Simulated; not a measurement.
Set up this calculation, as the native input.

```yaml
Task: single point
Functional: PBE
Potentials_or_basis: built-in PAW
Cutoff: "420 eV (not typed: the program's choice for these potentials)"
k_mesh: 8 × 8 × 9
Occupations: fermi-dirac, width 0.05 eV
Spin: no spin polarisation
```

The system is LiB.

```
B Li
1.0
     4.00970    0.00000    0.00000
    -2.00485    3.47251    0.00000
     0.00000    0.00000    3.09538
B Li
2 2
Direct
  0.00000 0.00000 0.75000
  0.00000 0.00000 0.25000
  0.66667 0.33333 0.75000
  0.33333 0.66667 0.25000
```

The cell comes from a database or a generator and needn't be the stable form of this composition.

One way to write it, as run:

input.yaml

```yaml
crystal:
  lattice:
    - [4.009703826, 0.0, 0.0]
    - [-2.004851913, 3.4725053749, 0.0]
    - [0.0, 0.0, 3.09538022]
  atoms:
    - { symbol: B, position: [0.0, 0.0, 0.75] }
    - { symbol: B, position: [0.0, 0.0, 0.25] }
    - { symbol: Li, position: [0.6666666667, 0.3333333333, 0.75] }
    - { symbol: Li, position: [0.3333333333, 0.6666666667, 0.25] }
hamiltonian:
  xc: pbe
  pseudopotentials: { kind: paw }
kpoints:
  mp_grid: { grid: [8, 8, 9] }
scf:
  occupations: { method: fermi_dirac, width: 0.05 }
output:
  forces: true
  stress: true
  eigenvalues: true
```

Potentials or basis: built-in PAW.

Run with:

```bash
$ dft run input.yaml --threads 2 --pin off --max-ram 5120MiB --backend cpu --events-out ev --progress --plain --runs-dir out
```

It gave:

| Quantity | Value |
| --- | --- |
| Pressure | 1.0 GPa |
| Band gap on the k mesh | none (metal or under the smearing width) |

Run time: 1.1 s on 2 threads of Intel(R) Xeon(R) Processor @ 2.70GHz (shared host), peak memory 0.34 GiB.
